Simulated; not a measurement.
# Two runs on TaRu

The geometry is COD entry 1537690, unchecked; take it as a test cell. The listed cell was then made from it by scaling, straining or moving an atom.

First run: DFT, r2SCAN, PAW with the program's default frozen-core files, scalar-relativistic.

Command: `dft run input.yaml --threads 1 --pin off --max-ram 2048MiB --backend cpu --events-out ev --progress --plain --runs-dir out` The run took about 5.5 s on 1 thread of a shared machine.

```yaml
crystal:
  lattice:
    - [3.22893902, 0.0, 0.0]
    - [0.0, 3.22893902, 0.0]
    - [0.0, 0.0, 3.22893902]
  atoms:
    - { symbol: Ta, position: [0.5, 0.5, 0.5] }
    - { symbol: Ru, position: [0.0, 0.0, 0.0] }
kpoints:
  mp_grid: { grid: [13, 13, 13] }
scf:
  occupations: { method: fermi_dirac, width: 0.03 }
hamiltonian:
  xc: r2scan
  pseudopotentials: { kind: paw }
output:
  forces: true
  stress: true
  eigenvalues: true
  efg: { contact_densities: true }
```

Result: converged; pressure -16.22 GPa; 9 SCF iterations.

Spin polarisation is left out, and whether a magnetic state lies lower isn't shown here.

No spin–orbit coupling, which matters for the heavy atoms here.

The input is then changed:

```diff
@@ -19,3 +19,5 @@
   eigenvalues: true
   efg: { contact_densities: true }
+basis:
+  ecutwfc: "29.4 Ry"
```

(1) What does the second run give?

Answers

(1) It converged; energy at zero smearing +4.0 meV/atom from the first run; pressure -16.26 GPa; 9 SCF iterations.
